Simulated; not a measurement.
Crystal: ZrSnTe.

```
CELL_PARAMETERS angstrom
4.09708 0.00000 0.00000
0.00000 4.09708 0.00000
0.00000 0.00000 8.78584
ATOMIC_POSITIONS crystal
Te 0.00000 0.50000 0.38059
Te 0.50000 0.00000 0.61941
Sn 0.50000 0.50000 0.00000
Sn 0.00000 0.00000 0.00000
Zr 0.00000 0.50000 0.73643
Zr 0.50000 0.00000 0.26357
```

The cell comes from a database or a generator and needn't be the stable form of this composition.

Base run:

* Program: an electronic-structure code
* Functional: LDA
* Potentials or basis: built-in PAW
* Cutoff: 420 eV
* Density cutoff: 1680 eV
* k mesh: 5 × 5 × 3
* Occupations: fermi-dirac, width 0.05 eV
* Spin: no spin polarisation

Its results: band gap on the k mesh none (metal or under the smearing width); pressure -5.2 GPa; largest force 0.078 eV/Å.

Task: The run is repeated on the same cell with these changes: functional from LDA to r2SCAN; cutoff from 420 eV to 500 eV; density cutoff from 1680 eV to 2000 eV. What comes out?

Result: Band gap on the k mesh none (metal or under the smearing width); pressure -0.1 GPa; largest force 0.030 eV/Å.

Caveats: the PAW data sets come from PBE, with cores solved anew for the run's functional, which leaves a small shift of forces and pressure.

Not every run made on this cell is shown here.

Wall-clock times with 6 atoms in the input: LDA band structure, 28 s; r2SCAN band structure, 31 s. They ran on 2 threads of Arm Neoverse V1. Launch command: `dft run input.yaml --threads 2 --pin off --max-ram 5632MiB --backend cpu --events-out ev --progress --plain --runs-dir out`. This isn't a like-for-like benchmark. The hosts were shared with other jobs. The program was a development build.
